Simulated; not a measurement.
# WSe₂: V on a W site

Computed with an electronic-structure code, DFT PBE+D3(BJ), scalar-relativistic, plane waves, PAW. (420 eV cutoff, 2×2×2 k-mesh, shifted by half a step, Gaussian smearing of 0.01 eV, collinear spin)

Host crystal, relaxed:

```
CELL_PARAMETERS angstrom
3.27901 0.00000 0.00000
-1.63950 2.83971 0.00000
0.00000 0.00000 7.00561
ATOMIC_POSITIONS crystal
W 0.00000 0.00000 0.00000
Se 0.33333 0.66667 0.24056
Se 0.33333 0.66667 0.75944
```

Supercell of 48 atoms, rows in host cell vectors: 2 3 1; 2 -1 -1; -2 1 -1. Atoms relax at the host's cell, keeping the symmetry that the supercell leaves at the site. The cell is small, so energies carry finite-size errors of tenths of an eV. The host's Kohn–Sham gap is 1.25 eV. Atoms are taken from and returned to the elements' standard states. Charged cells are corrected for image charges with the computed static dielectric tensor (mean 11.2) and aligned with the host's potential at far atoms (alignment terms reach 0.11 eV). No band-filling term is added, and the Fermi level counts from the host's valence band top.

Spin-orbit coupling is left out, which matters for the bands and energies of heavy elements. Starting moments were lost in some runs.

Defect: V on a W site at (0.000, 0.000, 0.000) of the host cell.

**Question.** What is the formation energy of the neutral defect?

**Answer.** -0.14 eV.

**Question.** Does the neutral defect carry a moment, and how do its surroundings relax?

**Answer.** It adds no moment. The nearest neighbours before are 6 Se at 2.54 Å; after relaxation the atoms near the site are 6 Se at 2.48 Å; the largest move is 0.05 Å.

**Question.** Charges 0, -1 were computed. Which is stable where in the gap?

**Answer.** Among the charges computed the stable one is 0 at the valence band top, changing to -1 at 0.16 eV. In charge 0 the cell has partly filled bands: a level of the defect may be part filled, the carrier may sit in the host's bands, or levels may cross between the k points, so transitions that involve it are doubtful. Levels between neighbouring charges: (0/-1) 0.16 eV.

Wall time of the runs, where recorded: PBE+D3(BJ) cell relaxation, 6.8 s on one thread (processor not recorded); PBE+D3(BJ) single point (48 atoms), 2.5 min on 4 threads of Arm Neoverse V2; PBE+D3(BJ) relaxation (48 atoms), 9.3 min on 4 threads of Intel Xeon 6975P-C (Granite Rapids). Launch command of the longest: `dft run input.yaml --threads 4 --pin off --max-ram 10240MiB --backend cpu --events-out ev --progress --plain --runs-dir out`. The times give a sense of scale, and aren't a controlled comparison. Some machines were shared with other jobs. The program was a development build.
